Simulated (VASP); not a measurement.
GaP, 4 atoms in the cell. Symmetry: P6_3mc, No. 186, hexagonal system. The conventional cell has a = 3.842 Å, b = 3.842 Å, c = 6.333 Å, α = 90.00°, β = 90.00°, γ = 120.00°. Ga (site symmetry 3m) has 4 P at 2.36 to 2.37 Å as nearest neighbours. Around P (site symmetry 3m) lie 4 Ga at 2.36 to 2.37 Å. Measurements of this composition are mostly on another form, of space group No. 216.

```yaml
Program: VASP 6.6.1
Task: relaxation of cell and atoms
Functional: BLYP
Potentials_or_basis: VASP PAW PBE potentials, release 64 (Ga_d, P)
Cutoff: 600 eV
k_mesh: 8 × 8 × 4
Occupations: fermi-dirac, width 0.05 eV
Spin: no spin polarisation
Further_INCAR_settings: ALGO = Normal; EDIFF = 1e-06; IBRION = 2; EDIFFG = -0.01; NSW = 60; ISIF = 3
```

Potentials or basis: VASP PAW PBE potentials, release 64 (Ga_d, P).

Run with:

```console
$ cat potpaw_PBE.64/Ga_d/POTCAR potpaw_PBE.64/P/POTCAR > POTCAR
$ mpirun -np 1 vasp_std > vasp.out
```

Hardware: 1 thread of Intel(R) Xeon(R) Platinum 8559C (Emerald Rapids), on a shared host.

Estimate the wall time of this run.

Run time: 3.7 min on 1 thread of Intel(R) Xeon(R) Platinum 8559C (Emerald Rapids) (shared host), peak memory 0.26 GiB. Counts: scf iterations 48, k points 30, ion steps 7.
